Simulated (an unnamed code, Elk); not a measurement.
Files that Elk wrote for SnAs, in atomic units. Theory: DFT, PBE, all-electron APW+lo, Dirac cores, scalar-relativistic bands in Elk 11.2.3 with local patches.

```
CELL_PARAMETERS angstrom
0.00000 2.87687 2.87687
2.87687 0.00000 2.87687
2.87687 2.87687 0.00000
ATOMIC_POSITIONS crystal
Sn 0.50000 0.50000 0.50000
As 0.00000 0.00000 0.00000
```

The cell is the one relaxed in the Materials Project (mp-2182), not relaxed further here; entries there can be hypothetical.

The runs use a Γ-centred 9×9×9 k mesh, Fermi–Dirac smearing of 0.0272 eV, R·Kmax = 8 on the mean sphere radius, lmax = 10, no spin polarisation; the unnamed code's LAPW agrees with Elk's plain run of this crystal in finding no gap (where the two part, Elk's levels and gaps are left out).

EVALCORE.OUT

```
Species :    1 (Sn), atom :    1
 n =  1, l =  0, k =  1 :   -1065.174204    
 n =  2, l =  0, k =  1 :   -160.4186544    
 n =  2, l =  1, k =  1 :   -149.8151793    
 n =  2, l =  1, k =  2 :   -141.3388228    
 n =  3, l =  0, k =  1 :   -30.63310329    
 n =  3, l =  1, k =  1 :   -26.32656143    
 n =  3, l =  1, k =  2 :   -24.77860389    
 n =  3, l =  2, k =  2 :   -17.17010522    
 n =  3, l =  2, k =  3 :   -16.85056665    
 n =  4, l =  0, k =  1 :   -4.512982453    
Species :    2 (As), atom :    1
 n =  1, l =  0, k =  1 :   -430.1128872    
 n =  2, l =  0, k =  1 :   -54.17701862    
 n =  2, l =  1, k =  1 :   -48.35558789    
 n =  2, l =  1, k =  2 :   -47.01190857    
 n =  3, l =  0, k =  1 :   -6.554078894    
 n =  3, l =  1, k =  1 :   -4.598549465    
 n =  3, l =  1, k =  2 :   -4.413998541
```

LINENGY.OUT

```
Species : 1 (Sn), atom : 1
 APW functions :
  l = 0, energy derivative = 0 :   0.1500000000    
  l = 1, energy derivative = 0 :   0.1500000000    
  l = 2, energy derivative = 0 :   0.1500000000    
  l = 3, energy derivative = 0 :   0.1500000000    
  l = 4, energy derivative = 0 :   0.1500000000    
  l = 5, energy derivative = 0 :   0.1500000000    
  l = 6, energy derivative = 0 :   0.1500000000    
  l = 7, energy derivative = 0 :   0.1500000000    
  l = 8, energy derivative = 0 :   0.1500000000    
  l = 9, energy derivative = 0 :   0.1500000000    
  l = 10, energy derivative = 0 :   0.1500000000    
 local-orbital functions :
  l.o. = 1, l = 0, energy derivative = 0 :   0.1500000000    
  l.o. = 1, l = 0, energy derivative = 1 :   0.1500000000    
  l.o. = 2, l = 1, energy derivative = 0 :   0.1500000000    
  l.o. = 2, l = 1, energy derivative = 1 :   0.1500000000    
  l.o. = 3, l = 2, energy derivative = 0 :   0.1500000000    
  l.o. = 3, l = 2, energy derivative = 1 :   0.1500000000    
  l.o. = 4, l = 1, energy derivative = 0 :   0.1500000000    
  l.o. = 4, l = 1, energy derivative = 0 :   -2.887743425    
  l.o. = 5, l = 2, energy derivative = 0 :   0.1500000000    
  l.o. = 5, l = 2, energy derivative = 0 :  -0.5419418386    
Species : 2 (As), atom : 1
 APW functions :
  l = 0, energy derivative = 0 :   0.1500000000    
  l = 1, energy derivative = 0 :   0.1500000000    
  l = 2, energy derivative = 0 :   0.1500000000    
  l = 3, energy derivative = 0 :   0.1500000000    
  l = 4, energy derivative = 0 :   0.1500000000    
  l = 5, energy derivative = 0 :   0.1500000000    
  l = 6, energy derivative = 0 :   0.1500000000    
  l = 7, energy derivative = 0 :   0.1500000000    
  l = 8, energy derivative = 0 :   0.1500000000    
  l = 9, energy derivative = 0 :   0.1500000000    
  l = 10, energy derivative = 0 :   0.1500000000    
 local-orbital functions :
  l.o. = 1, l = 0, energy derivative = 0 :   0.1500000000    
  l.o. = 1, l = 0, energy derivative = 1 :   0.1500000000    
  l.o. = 2, l = 1, energy derivative = 0 :   0.1500000000    
  l.o. = 2, l = 1, energy derivative = 1 :   0.1500000000    
  l.o. = 3, l = 2, energy derivative = 0 :   0.1500000000    
  l.o. = 3, l = 2, energy derivative = 1 :   0.1500000000    
  l.o. = 4, l = 2, energy derivative = 0 :   0.1500000000    
  l.o. = 4, l = 2, energy derivative = 0 :   -1.056577229    
  l.o. = 5, l = 0, energy derivative = 0 :   0.1500000000    
  l.o. = 5, l = 0, energy derivative = 0 :   0.6452585542E-01
  l.o. = 6, l = 2, energy derivative = 0 :   0.1500000000    
  l.o. = 6, l = 2, energy derivative = 1 :   0.1500000000    
  l.o. = 6, l = 2, energy derivative = 2 :   0.1500000000
```

(1) The reference level, the Fermi level, lies at 0.25089 Ha. How far below it, in eV, is the 2s level of the first atom?

Results:

(1) 4372.0 eV.

Wall time of the runs with 2 atoms in the input: unnamed code, 38 s on one thread (processor not recorded). Some hosts were shared with other jobs. The unnamed code was a development build.
